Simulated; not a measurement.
This run on InNi3N needs a look.

File input.yaml:

```yaml
crystal:
  lattice:
    - [3.83985571, 0.0, 0.0]
    - [0.0, 3.83985571, 0.0]
    - [0.0, 0.0, 3.83985571]
  atoms:
    - { symbol: In, position: [0.0, 0.0, 0.0] }
    - { symbol: Ni, position: [0.0, 0.5, 0.5], spin: 1.0 }
    - { symbol: Ni, position: [0.5, 0.0, 0.5], spin: 1.0 }
    - { symbol: Ni, position: [0.5, 0.5, 0.0], spin: 1.0 }
    - { symbol: "N", position: [0.5, 0.5, 0.5] }
hamiltonian:
  xc: r2scan
  pseudopotentials: { kind: paw }
magnetization:
  spin_polarized: true
kpoints:
  mp_grid: { grid: [7, 7, 7] }
  band_path:
    path:
      - [[0.0, 0.0, 0.0], [0.0, 0.5, 0.0], [0.5, 0.5, 0.0], [0.0, 0.0, 0.0], [0.5, 0.5, 0.5], [0.0, 0.5, 0.0]]
      - [[0.5, 0.5, 0.0], [0.5, 0.5, 0.5]]
    npoints: 14
scf:
  occupations: { method: fermi_dirac, width: 0.05 }
  n_extra_bands: 12
  mixing_beta: 400
  max_iter: 100
output:
  forces: true
  stress: true
  eigenvalues: true
  fatbands: false
```

Potentials or basis: built-in PAW.

Launch:

```sh
$ dft run input.yaml --threads 2 --pin off --max-ram 5632MiB --backend cpu --events-out ev --progress --plain --runs-dir out
```

Output:

```text
Error: YAML parse error: error: line 27 column 3: unknown field `mixing_beta`, expected one of max_iter, algorithm, n_extra_bands, self_checks, convergence, lower_state_search, omitted_lower_state_checks, lower_solution_reach, mixing, occupations, eigensolver, initial_density, exx
  --> <input>:27:3
   |
25 |   occupations: { method: fermi_dirac, width: 0.05 }
26 |   n_extra_bands: 12
27 |   mixing_beta: 400
   |   ^ unknown field `mixing_beta`, expected one of max_iter, algorithm, n_extra_bands, self_checks, convergence, lower_state_search, omitted_lower_state_checks, lower_solution_reach, mixing, occupations, eigensolver, initial_density, exx
28 |   max_iter: 100
29 | output:
   |
```

**Question.** How did it end, and where is the flaw?

**Answer.** The program refused the input. The input holds a flaw that was put in on purpose: a keyword of another program (scf.mixing_beta = 400).

A sound run on the same cell differs in these lines of the main input:
```diff
@@ -27,2 +26,0 @@
-  mixing_beta: 400
-  max_iter: 100
@@ -33 +31 @@
-  fatbands: false
+  fatbands: true
```
